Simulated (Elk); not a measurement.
## Band table of a virtual crystal with nuclear charges 39.05, 29.00

```
cell (Å)
  3.4581 0.0000 0.0000
  0.0000 3.4581 0.0000
  0.0000 0.0000 3.4581
atom  nuclear charge  fractional position
  1  39.05  0.0000 0.0000 0.0000
  2  29.00  0.5000 0.5000 0.5000
```

The cell is Materials Project entry mp-712, used as a structure alone.

All numbers are PBE results (scalar-relativistic) from Elk 11.2.3 (with local patches), with a Γ-centred 9×9×9 k mesh, Fermi–Dirac smearing of 0.054 eV, R·Kmax = 7.5, lmax = 8, sphere radii Z=39.05 2.79, Cu 2.58 bohr, no spin polarisation. Methods: all-electron APW+lo with Dirac cores.

This run: nuclear charge of Y moved to 39.05.

Fractional nuclear charges stand for the mean of neighbouring elements (virtual-crystal approximation).

Elk's basis wasn't converged run by run.

Path points, in fractions of the reciprocal vectors: Γ (0.000, 0.000, 0.000), X (0.000, 0.500, 0.000), M (0.500, 0.500, 0.000), R (0.500, 0.500, 0.500). The distance column jumps between branches of the path. Levels in eV from the Fermi level; bands 5 to 19, counted from the lowest band of the run. The gap is zero.

```
# k(1/Å) point b5 b6 b7 b8 b9 b10 b11 b12 b13 b14 b15 b16 b17 b18 b19
0.000 Γ -22.76 -22.76 -22.76 -6.55 -3.61 -3.61 -2.87 -2.87 -2.87 0.42 0.42 4.65 4.65 4.65 6.04
0.182 - -22.81 -22.76 -22.76 -6.39 -3.58 -3.56 -2.87 -2.87 -2.86 0.41 0.43 3.98 3.98 4.65 5.53
0.363 - -22.92 -22.75 -22.75 -5.91 -3.48 -3.44 -2.89 -2.89 -2.84 0.28 0.38 3.05 3.05 4.65 4.81
0.545 - -23.06 -22.74 -22.74 -5.19 -3.36 -3.29 -2.91 -2.91 -2.82 -0.38 0.34 2.31 2.31 4.64 4.85
0.727 - -23.16 -22.73 -22.73 -4.31 -3.25 -3.18 -2.92 -2.92 -2.80 -1.41 0.30 1.85 1.85 4.63 5.60
0.908 X -23.21 -22.73 -22.73 -3.72 -3.21 -3.13 -2.93 -2.93 -2.79 -2.09 0.28 1.68 1.68 4.63 6.13
1.090 - -23.20 -22.76 -22.72 -3.72 -3.25 -3.19 -2.94 -2.83 -2.64 -2.12 0.44 1.59 1.82 4.46 6.12
1.272 - -23.18 -22.87 -22.71 -3.79 -3.39 -3.08 -3.00 -2.93 -2.18 -2.02 0.84 1.35 2.17 4.06 6.05
1.454 - -23.16 -23.00 -22.70 -3.96 -3.51 -3.07 -3.04 -2.84 -2.20 -1.17 1.02 1.25 2.66 3.67 5.91
1.635 - -23.14 -23.10 -22.69 -4.12 -3.59 -3.13 -3.12 -2.64 -2.13 -0.21 0.70 1.28 3.11 3.39 5.87
1.817 M -23.13 -23.13 -22.68 -4.19 -3.62 -3.15 -3.15 -2.57 -2.06 0.55 0.55 0.86 3.30 3.30 5.94
2.031 - -23.11 -23.11 -22.69 -4.12 -3.58 -3.13 -3.10 -2.66 -2.20 -0.21 0.57 1.41 3.11 3.37 5.81
2.245 - -23.06 -23.04 -22.70 -4.17 -3.44 -3.08 -2.98 -2.86 -2.67 -0.50 0.59 1.54 2.78 3.56 5.64
2.459 - -22.97 -22.95 -22.72 -4.82 -3.36 -3.11 -3.00 -2.92 -2.86 -0.04 0.56 1.51 2.71 3.87 5.65
2.673 - -22.87 -22.86 -22.74 -5.69 -3.44 -3.37 -2.93 -2.91 -2.83 0.36 0.50 2.20 3.08 4.22 5.82
2.888 - -22.79 -22.79 -22.76 -6.32 -3.56 -3.55 -2.89 -2.88 -2.85 0.42 0.44 3.65 3.90 4.53 5.98
3.102 Γ -22.76 -22.76 -22.76 -6.55 -3.61 -3.61 -2.87 -2.87 -2.87 0.42 0.42 4.65 4.65 4.65 6.04
3.327 - -22.78 -22.78 -22.78 -6.30 -3.55 -3.55 -2.88 -2.88 -2.85 0.43 0.43 3.52 4.15 4.15 6.47
3.551 - -22.84 -22.83 -22.83 -5.60 -3.38 -3.38 -2.93 -2.93 -2.84 0.51 0.51 2.21 3.21 3.21 7.20
3.776 - -22.91 -22.89 -22.89 -4.63 -3.19 -3.19 -3.01 -3.01 -2.97 0.53 0.53 1.67 2.45 2.45 7.44
4.001 - -22.98 -22.96 -22.96 -3.61 -3.19 -3.08 -3.08 -3.00 -3.00 0.02 0.02 2.11 2.61 2.61 6.47
4.226 - -23.03 -23.03 -23.03 -3.28 -3.12 -3.12 -2.85 -2.85 -2.75 -0.77 -0.77 3.22 3.54 3.54 4.61
4.450 - -23.07 -23.07 -23.07 -3.19 -3.12 -3.12 -2.67 -2.67 -2.07 -1.43 -1.43 2.37 4.81 4.81 5.33
4.675 R -23.08 -23.08 -23.08 -3.11 -3.11 -3.11 -2.56 -2.56 -1.72 -1.72 -1.72 1.59 6.10 6.10 6.38
4.889 - -23.09 -23.06 -23.06 -3.18 -3.14 -3.11 -2.72 -2.65 -1.97 -1.52 -1.43 2.31 4.63 4.91 6.00
5.103 - -23.11 -23.00 -22.99 -3.27 -3.25 -3.10 -2.93 -2.88 -2.18 -1.15 -0.82 3.23 3.51 3.91 5.17
5.318 - -23.14 -22.91 -22.91 -3.48 -3.33 -3.08 -3.07 -2.98 -2.22 -1.23 -0.06 2.04 3.04 3.87 6.23
5.532 - -23.17 -22.82 -22.82 -3.64 -3.32 -3.17 -3.02 -2.94 -2.19 -1.89 0.74 1.11 2.84 3.62 6.23
5.746 - -23.20 -22.75 -22.75 -3.71 -3.25 -3.20 -2.96 -2.84 -2.57 -2.13 0.50 1.41 2.01 4.36 6.13
5.960 X -23.21 -22.73 -22.73 -3.72 -3.21 -3.13 -2.93 -2.93 -2.79 -2.09 0.28 1.68 1.68 4.63 6.13
7.245 R -23.08 -23.08 -23.08 -3.11 -3.11 -3.11 -2.56 -2.56 -1.72 -1.72 -1.72 1.59 6.10 6.10 6.38
7.472 - -23.09 -23.09 -23.02 -3.16 -3.13 -3.13 -2.87 -2.56 -1.88 -1.48 -1.48 2.39 4.11 5.95 5.95
7.699 - -23.11 -23.11 -22.89 -3.51 -3.32 -3.16 -3.16 -2.57 -2.00 -0.82 -0.82 2.32 4.19 4.98 4.98
7.926 - -23.13 -23.13 -22.74 -4.01 -3.52 -3.16 -3.16 -2.57 -2.05 0.04 0.04 1.22 3.89 3.89 5.96
8.153 M -23.13 -23.13 -22.68 -4.19 -3.62 -3.15 -3.15 -2.57 -2.06 0.55 0.55 0.86 3.30 3.30 5.94
```

The Elk run behind this (2 atoms in its input) took 17 s of wall time on one thread of Arm Neoverse V1. Command: `OMP_NUM_THREADS=1 elk`. The host was shared with other jobs.
